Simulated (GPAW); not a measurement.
# AlAs (F-43m) in GPAW: settings compared

Aim: see how the results for AlAs move with the level of theory and the settings. Levels: RPBE, GLLB-SC, PBE, r2SCAN, MS2. Tasks: dielectric tensor, equation of state, band structure.

Program: GPAW 26.7.0. These are calculated values, not measurements. Logs are shortened: lines on timing, memory, paths and dates and some standing lists are left out, and cuts for length are marked. The log counts tension as positive stress, the text compression.

**Measured values to compare with.**

From a printed reference work, textbook, for a bulk crystal of AlAs: high-frequency dielectric constant 8.16.

The runs below are set against these values where they give the same quantity.

## Step 1: The crystal as given

It takes space group F-43m (No. 216, cubic). The conventional cell has a = 5.661 Å, b = 5.661 Å, c = 5.661 Å, α = 90.00°, β = 90.00°, γ = 90.00°. As (site symmetry -43m) is surrounded by 4 Al at 2.45 Å. Around Al (site symmetry -43m) lie 4 As at 2.45 Å.

## Step 2: Dielectric tensor, RPBE

File run.py:

```python
import numpy as np
from ase import Atoms
from ase.dft.bandgap import bandgap
from ase.io import write
from gpaw import GPAW, PW
from gpaw.response.df import DielectricFunction

atoms = Atoms(['As', 'Al'],
              cell=[[0.0, 2.8304, 2.8304],
                    [2.8304, 0.0, 2.8304],
                    [2.8304, 2.8304, 0.0]],
              scaled_positions=[[0.75, 0.75, 0.75],
                                [0.0, 0.0, 0.0]],
              pbc=True)

calc = GPAW(mode=PW(400),
            xc='RPBE',
            kpts={'size': (7, 7, 7), 'gamma': True},
            occupations={'name': 'fermi-dirac', 'width': 0.001},
            nbands=11,
            convergence={'density': 1e-06},
            maxiter=150,
            txt='gpaw.txt')
atoms.calc = calc
energy = atoms.get_potential_energy()
calc.write('gs.gpw')
write('result.traj', atoms)
print(f'Energy: {energy:.6f} eV')
print('Fermi level:', round(calc.get_fermi_level(), 4), 'eV')
print(f'Gap: {bandgap(calc)[0]:.4f} eV, direct: {bandgap(calc, direct=True)[0]:.4f} eV')

for size in [(20, 20, 20)]:
    name = 'x'.join(str(n) for n in size)
    dense = calc.fixed_density(kpts={'size': size, 'gamma': True},
                               nbands=30, convergence={'bands': 24, 'eigenstates': 1e-7},
                               update_fermi_level=True, txt=f'dense-{name}.txt')
    dense.write(f'{name}.gpw', mode='all')
    df = DielectricFunction(f'{name}.gpw', frequencies=np.array([0.0]), hilbert=False, eta=0.001,
                            ecut=80, nbands=24, intraband=False, txt=f'df-{name}.txt')
    for xc in ['RPA']:
        for direction in ['x', 'y', 'z', [0, 1, 1], [1, 0, 1], [1, 1, 0]]:
            e0, e = df.get_macroscopic_dielectric_constant(xc=xc, direction=direction)
            print(f'{name} {xc} {direction}: {e0:.4f} without, {e:.4f} with local fields')
```

Potentials or basis: the program's PAW data sets (release 1.2.1) made for this functional, pw.

Launch:

```
$ OMP_NUM_THREADS=1 python run.py
```

gpaw.txt:

```text
__  _  _
 | _ |_)|_||  |
 |__||  | ||/\| - 26.7.0

Input parameters:
  mode=PW(ecut=400.0),
  convergence={'density': 1e-06},
  kpts=MonkhorstPack(size=(7, 7, 7), gamma=True),
  maxiter=150,
  nbands=11,
  occupations=Occupations(name='fermi-dirac', width=0.001),
  xc=XC(name='RPBE')

Diagonalizing LCAO Hamiltonian
Converting LCAO to pw mode

                    As

       Al

Atoms  # Å, Bohr magnetons
|   | symbol |        x |        y |        z |    initial magnetic moments |
|---|--------|----------|----------|----------|-----------------------------|
| 0 |     As | 4.245600 | 4.245600 | 4.245600 | ( 0.0000,  0.0000,  0.0000) |
| 1 |     Al | 0.000000 | 0.000000 | 0.000000 | ( 0.0000,  0.0000,  0.0000) |

Unit cell  # Å
| periodic |        x |        y |        z |  lengths |    angles |
|----------|----------|----------|----------|----------|-----------|
|      yes | 0.000000 | 2.830400 | 2.830400 | 4.002790 | 60.000000 |
|      yes | 2.830400 | 0.000000 | 2.830400 | 4.002790 | 60.000000 |
|      yes | 2.830400 | 2.830400 | 0.000000 | 4.002790 | 60.000000 |

Number of symmetries: 24
Symmetry operations  # r_c * U_cc + t_c -> r_c
|    | kind |            matrix            |
|----|------|------------------------------|
|  0 |  E   |  1, 0, 0,  0, 1, 0,  0, 0, 1 |
|  1 |  σ   |  1, 0, 0,  0, 0, 1,  0, 1, 0 |
|  2 |  σ   |  1, 0,-1,  0, 1,-1,  0, 0,-1 |
|  3 |  C3  |  1, 0,-1,  0, 0,-1,  0, 1,-1 |
|  4 |  C3  |  1,-1, 0,  0,-1, 1,  0,-1, 0 |
|  5 |  σ   |  1,-1, 0,  0,-1, 0,  0,-1, 1 |
|  6 |  σ   |  0, 1, 0,  1, 0, 0,  0, 0, 1 |
|  7 |  C3  |  0, 1, 0,  0, 0, 1,  1, 0, 0 |
|  8 |  C2  |  0, 1,-1,  1, 0,-1,  0, 0,-1 |
|  9 |  S4  |  0, 1,-1,  0, 0,-1,  1, 0,-1 |
| 10 |  C3  |  0, 0, 1,  1, 0, 0,  0, 1, 0 |
| 11 |  σ   |  0, 0, 1,  0, 1, 0,  1, 0, 0 |
| 12 |  S4  |  0, 0,-1,  1, 0,-1,  0, 1,-1 |
| 13 |  C3  |  0, 0,-1,  0, 1,-1,  1, 0,-1 |
| 14 |  S4  |  0,-1, 1,  1,-1, 0,  0,-1, 0 |
| 15 |  C2  |  0,-1, 1,  0,-1, 0,  1,-1, 0 |
| 16 |  C3  |  0,-1, 0,  1,-1, 0,  0,-1, 1 |
| 17 |  S4  |  0,-1, 0,  0,-1, 1,  1,-1, 0 |
| 18 |  S4  | -1, 1, 0, -1, 0, 1, -1, 0, 0 |
| 19 |  C3  | -1, 1, 0, -1, 0, 0, -1, 0, 1 |
| 20 |  C3  | -1, 0, 1, -1, 1, 0, -1, 0, 0 |
| 21 |  S4  | -1, 0, 1, -1, 0, 0, -1, 1, 0 |
| 22 |  σ   | -1, 0, 0, -1, 1, 0, -1, 0, 1 |
| 23 |  C2  | -1, 0, 0, -1, 0, 1, -1, 1, 0 |

BZ-sampling:
  Number of BZ points: 343
  Number of IBZ points: 20

  Monkhorst-Pack size: [7, 7, 7]
  Monkhorst-Pack shift: [0, 0, 0]

K-points  # in reciprocal-cell coordinates
|     |                                coordinates |     weight |
|-----|--------------------------------------------|------------|
|   0 | (  0.00000000,   0.00000000,   0.00000000) | 0.00291545 |
|   1 | (  0.14285714,   0.14285714,   0.00000000) | 0.01749271 |
|   2 | (  0.14285714,   0.14285714,   0.14285714) | 0.02332362 |
|   3 | (  0.28571429,   0.14285714,   0.14285714) | 0.03498542 |
|   4 | (  0.28571429,   0.28571429,   0.00000000) | 0.01749271 |
|   5 | (  0.28571429,   0.28571429,   0.14285714) | 0.06997085 |
|   6 | (  0.28571429,   0.28571429,   0.28571429) | 0.02332362 |
|   7 | (  0.42857143,  -0.28571429,  -0.28571429) | 0.03498542 |
|   8 | (  0.42857143,   0.28571429,  -0.42857143) | 0.13994169 |
|   9 | (  0.42857143,   0.28571429,  -0.28571429) | 0.06997085 |
| ... |                                            |            |
|  19 | (  0.42857143,   0.42857143,   0.42857143) | 0.02332362 |

Plane wave coefficients: 869
Cutoff: 400.0 eV

Spin-components: 1 (collinear spins)
Bands:           11
Projectors:      10
Spin-degeneracy: 2
Datatype:        complex128

Parallelization:
  kpt:    1
  domain: 1
  band:   1

Density:
  Valence electrons: 8.0
  Components: 1
  Grid points: [20 20 20]
  Charge: 0.0  # |e|

Potential:
  Grid points: [20 20 20]

species:
  As:
    name:    Arsenic
    Z:       33.0
    valence: 5
    core:    28
    charge:  0.0  # [|e|]
    compensation charges:
      type: gauss
      rc: 0.33  # [Å]
      lmax: 2
    cutoffs:
      filter: 1.87  # [Å]
      core: 2.96  # [Å]
    projectors
    | kind |    occ | energy [eV] | rcut [Å] |
    |------|--------|-------------|----------|
    |   4s |  2.000 |     -14.426 |    1.058 |
    |   4p |  3.000 |      -5.163 |    1.058 |
    |    s |        |      12.785 |    1.058 |
    |    p |        |      22.048 |    1.058 |
    |    d |        |       0.000 |    1.058 |

    Using partial waves for As as LCAO basis

  Al:
    name:    Aluminium
    Z:       13.0
    valence: 3
    core:    10
    charge:  0.0  # [|e|]
    compensation charges:
      type: gauss
      rc: 0.34  # [Å]
      lmax: 2
    cutoffs:
      filter: 1.91  # [Å]
      core: 2.36  # [Å]
    projectors
    | kind |    occ | energy [eV] | rcut [Å] |
    |------|--------|-------------|----------|
    |   3s |  2.000 |      -7.732 |    1.085 |
    |   3p |  1.000 |      -2.717 |    1.085 |
    |    s |        |      19.479 |    1.085 |
    |    p |        |      24.495 |    1.085 |
    |    d |        |       0.000 |    1.085 |

    Using partial waves for Al as LCAO basis

Reference energy: -68115.809256  # eV

eigensolver:
  PPCG
  Converge bands: occupied
  niter=2

density mixing:
  MSR1-Mixer
  Pratt-step length: 0.05
  Maximum mixing coefficient: 0.75
  Old densities: 10
  SVD Regularization: 0.005
  Good broyden scale: 1.0
  Trust region scale: 1.0
  Backstep threshold: 4.0
  History deletion threshold: 6.0
  Fourier metric: weight=20.0, sigma=0.015

occupation numbers:
  Fermi-Dirac:
    width: 0.0010  # eV

poisson solver:
  ecut: 3200.0  # eV

xc functional:
  name: RPBE with 2 nearest neighbor stencil

convergence criteria:
- Maximum integral of absolute [dens]ity change: 1e-06 electrons / valence electron
- Maximum [total energy] change in last 3 cyles: 0.0005 eV / valence electron
- Maximum integral of absolute [eigenst]ate change: 4e-08 eV^2 / valence electron
maximum number of iterations: 150

SCF iterations
|iter     | |      energy | eigst |  dens |
|---------|-|-------------|-------|-------|
|iter:   1| |   -8.824295 | -0.46 |       |
|iter:   2| |   -8.804491 | -2.66 | -0.83 |
|iter:   3| |   -8.732535 | -2.03 | -0.86 |
|iter:   4| |   -8.736174 | -3.39 | -1.45 |
|iter:   5| |   -8.736660 | -4.44 | -2.00 |
|iter:   6| |   -8.736687c| -5.91 | -2.80 |
|iter:   7| |   -8.736688c| -7.43c| -3.67 |
|iter:   8| |   -8.736688c| -8.38c| -4.18 |
|iter:   9| |   -8.736688c| -8.99c| -5.27 |
|iter:  10| |   -8.736688c| -9.43c| -5.73 |
|iter:  11| |   -8.736688c|-10.77c| -6.57c|

Converged in 11 steps
Energy contributions relative to reference atoms: (reference = -68115.809256)

Energy contributions:
  Kinetic:          19.961417
  Coulomb:         -17.586552
  Zero:             -0.022019
  External:          0.000000
  Xc:              -11.089533
  Entropy:          -0.000000
  Spinorbit:         0.000000
  ----------------------------
  Free energy:      -8.736688
  Extrapolated:     -8.736688

dipole moment: (-6.336775, -6.336775, -6.336775)  # |e|*Ang

Fermi level: 5.245
Eigenvalues  # (at kpt = [0.000, 0.000, 0.000])
| band index |      eig [eV] | occ [0-2] |
|------------|---------------|-----------|
|          0 |        -7.425 |     2.000 |
|          1 |         4.403 |     2.000 |
|          2 |         4.403 |     2.000 |
|          3 |         4.403 |     2.000 |
|          4 |         6.595 |     0.000 |
|          5 |         8.719 |     0.000 |
|          6 |         8.719 |     0.000 |
|          7 |         8.719 |     0.000 |
|          8 |        13.422 |     0.000 |
|          9 |        13.422 |     0.000 |
|         10 |        13.527 |     0.000 |

Gap: 1.616 eV
Transition (v -> c):
  (s=0, k=0, n=3, [0.00, 0.00, 0.00]) -> (s=0, k=16, n=4, [0.43, 0.43, 0.00])
Direct/indirect transitions are different
Direct gap: 2.192 eV
Transition at: (s=0, k=0, n=3, [0.00, 0.00, 0.00])
# Writing to gs.gpw (mode='')
```

It took 2.8 min on 1 thread of Intel Xeon at 2.50GHz (Skylake/Cascade Lake), shared host; peak memory 0.4 GiB.

Results:

```yaml
Free_energy: -8.7367 eV
Band_gap_on_the_k_mesh: 1.62 eV, indirect (least direct gap 2.19 eV)
Electronic_dielectric_tensor_diagonal: 8.24
```

Electronic dielectric tensor:
```
8.24 0.00 0.00
0.00 8.24 0.00
0.00 0.00 8.24
```

Caveat: the long-wavelength limit can be off by a per cent or two.

## Step 3: Dielectric tensor, GLLB-SC

run.py, as its differences from that of step 2:

```diff
@@ -16,3 +16,3 @@
 calc = GPAW(mode=PW(400),
-            xc='RPBE',
+            xc='GLLBSC',
             kpts={'size': (7, 7, 7), 'gamma': True},
@@ -27,3 +27,2 @@
 write('result.traj', atoms)
-print(f'Energy: {energy:.6f} eV')
 print('Fermi level:', round(calc.get_fermi_level(), 4), 'eV')
```

Potentials or basis: the program's PAW data sets (release 1.2.1) made for this functional, pw.

Launch:

```
$ OMP_NUM_THREADS=1 python run.py
```

gpaw.txt:

```text
___ ___ ___ _ _ _
 |   |   |_  | | | |
 | | | | | . | | | |
 |__ |  _|___|_____|  26.7.0
 |___|_|

Input parameters:
  convergence: {density: 1e-06}
  kpts: {gamma: True,
         size: (7, 7, 7)}
  maxiter: 150
  mode: {ecut: 400.0,
         name: pw}
  nbands: 11
  occupations: {name: fermi-dirac,
                width: 0.001}
  xc: GLLBSC

System changes: positions, numbers, cell, pbc, initial_charges, initial_magmoms

Initialize ...

species:
  As:
    name:    Arsenic
    Z:       33.0
    valence: 5
    core:    28
    charge:  0.0  # [|e|]
    compensation charges:
      type: gauss
      rc: 0.33  # [Å]
      lmax: 2
    cutoffs:
      filter: 1.87  # [Å]
      core: 2.96  # [Å]
    projectors
    | kind |    occ | energy [eV] | rcut [Å] |
    |------|--------|-------------|----------|
    |   4s |  2.000 |     -16.478 |    1.058 |
    |   4p |  3.000 |      -7.456 |    1.058 |
    |    s |        |      10.734 |    1.058 |
    |    p |        |      19.755 |    1.058 |
    |    d |        |       0.000 |    1.058 |

    Using partial waves for As as LCAO basis

  Al:
    name:    Aluminium
    Z:       13.0
    valence: 3
    core:    10
    charge:  0.0  # [|e|]
    compensation charges:
      type: gauss
      rc: 0.34  # [Å]
      lmax: 2
    cutoffs:
      filter: 1.91  # [Å]
      core: 2.36  # [Å]
    projectors
    | kind |    occ | energy [eV] | rcut [Å] |
[... 94 lines left out ...]
  |  1.000 | RESPONSE   | eps=0.0500 eV                                 |
  |  1.000 | XC         | GGA_C_PBE_SOL with 2 nearest neighbor stencil |
  -----------------------------------------------------------------------

Number of atoms: 2
Number of atomic orbitals: 8
Number of bands in calculation: 11
Number of valence electrons: 8
Bands to converge: occupied

... initialized

Initializing position-dependent things.

Density initialized from atomic densities
Creating initial wave functions:
  8 bands from LCAO basis set
  3 bands from random numbers

                    As

       Al

Atomic positions and initial magnetic moments

Positions:
   0 As     4.245600    4.245600    4.245600    ( 0.0000,  0.0000,  0.0000)
   1 Al     0.000000    0.000000    0.000000    ( 0.0000,  0.0000,  0.0000)

Unit cell:
           periodic     x           y           z      points  spacing
  1. axis:    yes    0.000000    2.830400    2.830400    20     0.1634
  2. axis:    yes    2.830400    0.000000    2.830400    20     0.1634
  3. axis:    yes    2.830400    2.830400    0.000000    20     0.1634

  Lengths:   4.002790   4.002790   4.002790
  Angles:   60.000000  60.000000  60.000000

Effective grid spacing dv^(1/3) = 0.1783

iter:   1   -10.115053
iter:   2   -10.588876   -1.71  -0.74
iter:   3   -10.009010   -1.95  -0.71
iter:   4    -9.862374   -1.93  -1.01
iter:   5    -9.954910   -2.93  -1.42
iter:   6    -9.954659   -4.16  -1.46
iter:   7    -9.951511c  -4.53  -1.45
iter:   8    -9.960415   -3.82  -1.55
iter:   9    -9.950369   -3.42  -1.62
iter:  10    -9.951711   -4.50  -2.61
iter:  11    -9.951599c  -5.93  -3.51
iter:  12    -9.951128c  -7.11  -3.70
iter:  13    -9.951560c  -7.50c -3.82
iter:  14    -9.951599c  -8.53c -4.67
iter:  15    -9.951567c  -9.93c -4.82
iter:  16    -9.951548c -10.31c -5.28
iter:  17    -9.951554c -11.28c -5.69
iter:  18    -9.951553c -12.92c -6.39c

Converged after 18 iterations.

Dipole moment: (3.166060, 3.166060, 3.166060) |e|*Ang

Energy contributions relative to reference atoms: (reference = -68048.438109)

Kinetic:        +38.555113
Potential:      -34.438865
External:        +0.000000
XC:             -14.184978
Entropy (-ST):   -0.000000
Local:           +0.117177
SIC:             +0.000000
--------------------------
Free energy:     -9.951553
Extrapolated:    -9.951553

GLLBSC response reference energy: 3.56457 eV (from HOMO)

Showing only first 2 kpts
 Kpt  Band  Eigenvalues  Occupancy
  0     2      3.56457    2.00000
  0     3      3.56457    2.00000
  0     4      6.11957    0.00000
  0     5      8.17447    0.00000

  1     2      2.97572    2.00000
  1     3      2.97572    2.00000
  1     4      7.38562    0.00000
  1     5      7.63859    0.00000

Fermi level: 3.76113

Gap: 1.797 eV
Transition (v -> c):
  (s=0, k=0, n=3, [0.00, 0.00, 0.00]) -> (s=0, k=16, n=4, [0.43, 0.43, 0.00])
Direct/indirect transitions are different
Direct gap: 2.555 eV
Transition at: (s=0, k=0, n=3, [0.00, 0.00, 0.00])
Writing to gs.gpw (mode='')
```

Wall time 3.3 min (1 thread of Intel Xeon at 2.50GHz (Skylake/Cascade Lake), shared host); peak memory 0.38 GiB.

What came out:

```
Band gap on the k mesh, Kohn-Sham part alone : 1.80 eV, indirect (least direct gap 2.55 eV)
Electronic dielectric tensor (diagonal)      : 7.43
```

Electronic dielectric tensor:
```
7.43 0.00 0.00
0.00 7.43 0.00
0.00 0.00 7.43
```

Caveat: a model potential gives levels but no total energy; the long-wavelength limit can be off by a per cent or two; response on these states lacks terms of the Hamiltonian.

[end of part 1 of 3]
